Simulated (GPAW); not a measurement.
The system is Cd2SeS.

```
CELL_PARAMETERS angstrom
4.29765 0.00000 0.00000
-2.14883 3.72188 0.00000
0.00000 0.00000 7.00787
ATOMIC_POSITIONS crystal
Cd 0.33333 0.66667 0.00964
Cd 0.00000 0.00000 0.49023
Se 0.33333 0.66667 0.62575
S 0.00000 0.00000 0.12238
```

The cell comes from a database or a generator and needn't be the stable form of this composition.

Base run:

- Program: GPAW 26.7.0
- Functional: PBEsol
- Potentials or basis: PAW data sets generated in the run's folder for this functional
- Cutoff: 600 eV
- Basis: pw
- k mesh: 6 × 6 × 3
- Occupations: fermi-dirac, width 0.05 eV
- Spin: no spin polarisation

Its results: band gap on the k mesh 0.55 eV, direct; pressure -3.1 GPa; largest force 0.029 eV/Å.

The run is repeated on the same cell with these changes: functional from PBEsol to LDA; potentials or basis from PAW data sets generated in the run's folder for this functional to the program's PAW data sets (release 1.2.1) made for this functional; cutoff from 600 eV to 450 eV. What comes out?

Band gap on the k mesh 0.40 eV, direct; pressure -5.8 GPa; largest force 0.027 eV/Å.

Caveats: the cutoff is short for stress and forces, so pressures can be off by a GPa or more (some runs).

Wall-clock times with 4 atoms in the input: LDA single point, 22 s; PBEsol band structure, 2.5 min. They ran on one thread of Arm Neoverse V2. The times give a sense of scale, and aren't a controlled comparison. The hosts were shared, so the times are rough.
